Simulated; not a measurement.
²⁷Al NMR of the central transition in Al₅C₃N

Cell: a structure deposited in the COD, ions relaxed with PBE at fixed cell.

```xyz
18
Lattice="3.2810 0.0000 0.0000 -1.6405 2.8414 0.0000 0.0000 0.0000 21.6700" Properties=species:S:1:pos:R:3 pbc="T T T"
Al    0.0000    0.0000    3.4470
Al    0.0000    0.0000   14.2820
Al    0.0000    1.8943    5.6898
Al    1.6405    0.9471   16.5248
Al    0.0000    1.8943    0.9667
Al    1.6405    0.9471   11.8017
Al    0.0000    0.0000    7.5322
Al    0.0000    0.0000   18.3672
Al    0.0000    1.8943    9.8129
Al    1.6405    0.9471   20.6479
C     0.0000    0.0000    0.0431
C     0.0000    0.0000   10.8781
C     0.0000    0.0000    5.3935
C     0.0000    0.0000   16.2285
C     0.0000    1.8943    7.9254
C     1.6405    0.9471   18.7604
N     0.0000    1.8943    2.8112
N     1.6405    0.9471   13.6462
```

Atoms are numbered from 1 in the order listed; like atoms form one site, named after its first atom.

All values are calculated (DFT, PBE, plane waves and PAW, scalar-relativistic, 420 eV cutoff, Γ-centred 12×12×2 k-points, Fermi–Dirac smearing 0.05 eV), not measured.

²⁷Al has I = 5/2 and Q = 146.6 mb (Pyykkö 2018); at 7.05 T its Larmor frequency is ν₀ = 78.3 MHz. Only the quadrupole interaction is simulated: positions count from each site's isotropic chemical shift, and shift anisotropy, dipolar and J coupling are left out.

(1) What does the ²⁷Al spectrum (static powder) show for each site?

Results:

(1) 

```
site                             first shell  C_Q (MHz)     η  P_Q (MHz)  δ_QIS (ppm)  breadth (kHz)
 Al1            1 C at 1.95 Å, 3 N at 2.00 Å      -7.71  0.00       7.71        -58.2           23.7
 Al3  4 C at 1.92–2.24 Å; also 1 N at 2.88 Å       22.8  0.00       22.8         -508            207
 Al5            1 N at 1.84 Å, 3 C at 2.11 Å      -11.8  0.00       11.8         -137           55.7
 Al7  4 C at 1.93–2.14 Å; also 1 C at 3.35 Å       14.9  0.00       14.9         -216           88.1
 Al9                      4 C at 1.89–2.17 Å      -16.5  0.00       16.5         -267            109
```

δ_QIS = −(ν_Q²/30ν₀²)[I(I+1) − 3/4](1 + η²/3) × 10⁶ ppm with ν_Q = 3|C_Q|/[2I(2I−1)]; it falls as 1/B₀² in ppm, and the breadth as 1/B₀ in kHz.

An axis of threefold or higher order runs through Al1, Al3, Al5, Al7 and Al9, so V_zz lies along it and η is zero.

The database positions were far from equilibrium, so the relaxed structure may not be the compound's real one.

Time and hardware: a run of the calculation behind this (18 atoms in its input) took 1.8 min of wall time on one thread of Intel Xeon 6975P-C (Granite Rapids). Launch command: `dft run input.yaml --threads 1 --pin off --max-ram 2560MiB --backend cpu --events-out ev --progress --plain --runs-dir out`. The host was shared, and the program was a development build.
